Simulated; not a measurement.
A first try at a relaxation of cell and ions of Ba₂ZrS₄, space group I4/mmm, using the Python package of the program (0.2.0).

Script `ba2zrs4_vcrelax.py`:
```python
"""Relax cell and ions of Ba2ZrS4."""

import dft as az
from ase import Atoms
from ase.io import write
from ase.neighborlist import neighbor_list
import numpy as np

def edges_and_angles(cell):
    cell = np.asarray(cell)
    a, b, c = np.linalg.norm(cell, axis=1)
    cosines = cell[1] @ cell[2] / (b * c), cell[0] @ cell[2] / (a * c), cell[0] @ cell[1] / (a * b)
    return (a, b, c, *np.degrees(np.arccos(cosines)))

lattice = az.Lattice.of(
    [-2.4946, 2.4946, 7.940374],
    [2.4946, -2.4946, 7.940374],
    [2.4946, 2.4946, -7.940374],
)
sites = [
    ("Ba", [0.641839, 0.641839, 0.0]),
    ("Ba", [0.358161, 0.358161, 0.0]),
    ("Zr", [0.0, 0.0, 0.0]),
    ("S", [0.5, 0.0, 0.5]),
    ("S", [0.0, 0.5, 0.5]),
    ("S", [0.83734, 0.83734, 0.0]),
    ("S", [0.16266, 0.16266, 0.0]),
]
structure = az.Crystal(lattice=lattice)
for symbol, position in sites:
    structure = structure.atom(symbol, position)

# a pressure is positive in compression
job = structure.calculation()
job = job.kpoints(6)
job = job.occupations("fixed")
job = job.functional("lda")
job = job.relax(max_steps=40, pressure=30)
job = job.density_of_states(energy_step=0.05, projected=True)
steps = []


def collect(event):
    if event["event"] == "relax_step":
        steps.append(event["data"])


outcome = job.session().plan().execute(on_event=collect)
data = outcome.report
for s in steps:
    flag = "" if s["accepted"] else "  (rejected)"
    print("step %2d  E = %.5f eV  largest force component = %.4f eV/A%s" % (s["step"], s["lagrangian_ev"], s["allowed_force_max_ev_ang"], flag))

first, last = steps[0], steps[-1]
symbols = [site.symbol for site in outcome.lattice.sites]
print(f"energy gained {first['lagrangian_ev'] - last['lagrangian_ev']:.4f} eV in {len(steps) - 1} steps")
for label, vectors in (("before", first["cell_ang"]), ("after", outcome.lattice.cell_ang)):
    print(label, "a b c (A) {:.4f} {:.4f} {:.4f}  angles {:.2f} {:.2f} {:.2f}".format(*edges_and_angles(vectors)), f" V = {abs(np.linalg.det(vectors)):.3f} A^3")
print("final stress xx yy zz (GPa, compression positive):", np.round(np.diag(data["stress_gpa"]), 3) + 0.0)

relaxed = Atoms(symbols, positions=[site.position_ang for site in outcome.lattice.sites], cell=outcome.lattice.cell_ang, pbc=True)
write("relaxed.extxyz", relaxed, format="extxyz")

final = Atoms(symbols, positions=last["positions_ang"], cell=outcome.lattice.cell_ang, pbc=True)
i, j, d = neighbor_list("ijd", final, 4.5)
print("neighbours within 1.1 times the shortest distance of each atom (A)")
for atom in range(len(final)):
    near = [m for m in np.argsort(d) if i[m] == atom]
    shell = [m for m in near if d[m] < 1.1 * d[near[0]]]
    print(f"{symbols[atom]}{atom} ({len(shell)}):", ", ".join(f"{symbols[j[m]]} {d[m]:.3f}" for m in shell))

change = np.array(last["positions_ang"]) @ np.linalg.inv(last["cell_ang"]) - np.array(first["positions_ang"]) @ np.linalg.inv(first["cell_ang"])
moved = np.linalg.norm(change @ np.array(last["cell_ang"]), axis=1)
print("displacement within the cell, strain taken out (A):", " ".join(f"{s}:{d:.3f}" for s, d in zip(symbols, moved)))

print("relaxed fractional positions")
for site in outcome.lattice.sites:
    print(f"  {site.symbol:2s}", " ".join(f"{v % 1:8.5f}" for v in np.round(site.position_frac, 5)))

print(f"free energy      {data['free_energy_ev']:.5f} eV")
print(f"per atom         {data['free_energy_ev'] / len(outcome.lattice.sites):.5f} eV")
print(f"SCF iterations   {data['n_iterations']}  (converged: {data['converged']})")

# first and second moments of the projected d states
dos = outcome.density_of_states()
energy = np.asarray(dos.energies_ev) - dos.fermi_ev
window = (energy > -10) & (energy < 3)
for index, site in enumerate(outcome.projected_density_of_states().sites):
    for shell in site.shells:
        if shell.l == 2:
            g = sum(np.sum(part.g_bin_mean_per_ev, axis=0) for part in shell.curves)[window]
            if g.sum() > 1e-6:
                centre = (g * energy[window]).sum() / g.sum()
                width = np.sqrt((g * (energy[window] - centre) ** 2).sum() / g.sum())
                print(f"site {index} {site.species} {shell.label}: centre {centre:.3f} eV, rms width {width:.3f} eV")
```

```console
$ python ba2zrs4_vcrelax.py
DeckWarning: basis.ecutwfc = 420 eV, auto-derived from the records' recommended cutoffs: set by Ba (normal level)
RunWarning: iter 1: σ=0 fill of 28 bands saw a band overlap (occupied 10.1902 eV > unoccupied 10.0843 eV) — on an unconverged iterate often a transient of an unconverged empty band; one that stands [...]
RunWarning: a fill by count may have filled part of one level: at k-index 15 the highest filled band, 10.643230 eV, and the lowest empty band, 10.643230 eV, stand 8.882e-15 eV apart, within the [...]
RunWarning: the bands overlap at the fill by count (28 filled at each k-point of a channel): the highest filled level, 10.706167 eV at k-index 0, stands 0.0777 eV over the lowest empty one, 10.628436 [...]
step  1  E = -19128.53740 eV  largest force component = 0.0989 eV/A
step  2  E = -19128.44661 eV  largest force component = 0.6269 eV/A
step  3  E = -19126.26554 eV  largest force component = 0.4022 eV/A
step  4  E = -19125.32195 eV  largest force component = 0.3551 eV/A
step  5  E = -19125.50919 eV  largest force component = 0.0779 eV/A
step  6  E = -19125.56027 eV  largest force component = 0.0068 eV/A
step  7  E = -19125.54598 eV  largest force component = 0.0003 eV/A
step  8  E = -19125.54259 eV  largest force component = 0.0003 eV/A
energy gained -2.9948 eV in 7 steps
before a b c (A) 8.6888 8.6888 8.6888  angles 146.63 146.63 47.91  V = 197.653 A^3
after a b c (A) 7.7333 7.7333 7.7333  angles 146.31 146.31 48.38  V = 141.671 A^3
final stress xx yy zz (GPa, compression positive): [30.003 30.003 30.   ]
neighbours within 1.1 times the shortest distance of each atom (A)
Ba0 (1): S 2.685
Ba1 (1): S 2.685
Zr2 (6): S 2.241, S 2.241, S 2.241, S 2.241, S 2.416, S 2.416
S3 (2): Zr 2.241, Zr 2.241
S4 (2): Zr 2.241, Zr 2.241
S5 (1): Zr 2.416
S6 (1): Zr 2.416
displacement within the cell, strain taken out (A): Ba:0.048 Ba:0.048 Zr:0.000 S:0.000 S:0.000 S:0.121 S:0.121
relaxed fractional positions
  Ba  0.63842  0.63842  0.00000
  Ba  0.36158  0.36158  0.00000
  Zr  0.00000  0.00000  0.00000
  S   0.50000  0.00000  0.50000
  S   0.00000  0.50000  0.50000
  S   0.82877  0.82877  0.00000
  S   0.17123  0.17123  0.00000
free energy      -19125.54259 eV
per atom         -2732.22037 eV
SCF iterations   5  (converged: True)
site 2 Zr 4D: centre -1.079 eV, rms width 2.993 eV
```
(Warnings from the package without file and line, shortened, repeats left out.)

No error stopped it. What is wrong with the input all the same?

The fault: fixed occupations, though the bands overlap at this level of theory. Mended:

```diff
--- before
+++ after
@@ -35,3 +35,3 @@
 job = job.kpoints(6)
-job = job.occupations("fixed")
+job = job.occupations("fermi_dirac", width=0.05)
 job = job.functional("lda")
```

After the fix:

```console
$ python ba2zrs4_vcrelax.py
DeckWarning: basis.ecutwfc = 420 eV, auto-derived from the records' recommended cutoffs: set by Ba (normal level)
step  1  E = -19128.53743 eV  largest force component = 0.0988 eV/A
step  2  E = -19128.44699 eV  largest force component = 0.6277 eV/A
step  3  E = -19126.27067 eV  largest force component = 0.4049 eV/A
step  4  E = -19125.33052 eV  largest force component = 0.3558 eV/A
step  5  E = -19125.51902 eV  largest force component = 0.0761 eV/A
step  6  E = -19125.56840 eV  largest force component = 0.0065 eV/A
step  7  E = -19125.55469 eV  largest force component = 0.0005 eV/A
step  8  E = -19125.55131 eV  largest force component = 0.0006 eV/A
energy gained -2.9861 eV in 7 steps
before a b c (A) 8.6888 8.6888 8.6888  angles 146.63 146.63 47.91  V = 197.653 A^3
after a b c (A) 7.7308 7.7308 7.7308  angles 146.29 146.29 48.41  V = 141.686 A^3
final stress xx yy zz (GPa, compression positive): [30.004 30.004 30.   ]
neighbours within 1.1 times the shortest distance of each atom (A)
Ba0 (1): S 2.685
Ba1 (1): S 2.685
Zr2 (6): S 2.241, S 2.241, S 2.241, S 2.241, S 2.416, S 2.416
S3 (2): Zr 2.241, Zr 2.241
S4 (2): Zr 2.241, Zr 2.241
S5 (1): Zr 2.416
S6 (1): Zr 2.416
displacement within the cell, strain taken out (A): Ba:0.050 Ba:0.050 Zr:0.000 S:0.000 S:0.000 S:0.122 S:0.122
relaxed fractional positions
  Ba  0.63833  0.63833  0.00000
  Ba  0.36167  0.36167  0.00000
  Zr  0.00000  0.00000  0.00000
  S   0.50000  0.00000  0.50000
  S   0.00000  0.50000  0.50000
  S   0.82871  0.82871  0.00000
  S   0.17129  0.17129  0.00000
free energy      -19125.55131 eV
per atom         -2732.22162 eV
SCF iterations   6  (converged: True)
site 2 Zr 4D: centre -1.071 eV, rms width 2.991 eV
```
(Warnings from the package without file and line.)

It writes `relaxed.extxyz`:
```text
7
Lattice="-2.241318145915078 2.241318145915078 7.05115307508792 2.241318145915078 -2.241318145915078 7.05115307508792 2.241318145915078 2.241318145915078 -7.05115307508792" Properties=species:S:1:pos:R:3 pbc="T T T"
Ba       0.00000000       0.00000000       9.00188369
Ba       0.00000000      -0.00000000       5.10042246
Zr      -0.00000000      -0.00000000      -0.00000000
S       -0.00000000       2.24131815      -0.00000000
S        2.24131815      -0.00000000      -0.00000000
S        0.00000000       0.00000000      11.68673206
S        0.00000000       0.00000000       2.41557409
```

Reading the output:
- Absolute energies stand on the zero of these potentials, so only differences at equal settings mean something.
- Spin is left out of this run.
- Part of the cell is held or a pressure is applied, so the end point needn't be the zero-pressure lattice.
- At a fixed pressure a relaxation lowers the enthalpy F + PV, while F alone can rise.
- The mesh is modest for a metal, so energies can be off by several to tens of meV an atom and pressures by half a GPa or more; differences at equal mesh fare better.
- Projections exist only for the shells that the potentials hold, some of them semicore, and samples at single energies can miss narrow peaks.
- Energies along a relaxation are free energies. Rows at an unchanged volume are solved on a plane-wave basis chosen afresh for that cell, so the energy jumps there and such rows are no steps of the walk.
- The empty d shell of the heavier alkali and alkaline-earth atoms, which makes much of a conduction band, may have no channel.
- Edges and angles are those of the cell as typed, here a primitive one, not of the conventional cell.
- Symmetry holds the cell in this phase, whether or not it is the stable one at this pressure.
- This cell is a computed structure, which may not be the phase found in nature.
- The computed bands are complete only to about 4.3 eV above the Fermi level; beyond that the density of states is undercounted.
- A band centre counts only the states inside the window taken.
- Timing: 83 s on 1 thread of Arm Neoverse V1 (shared host), peak memory 0.63 GiB.
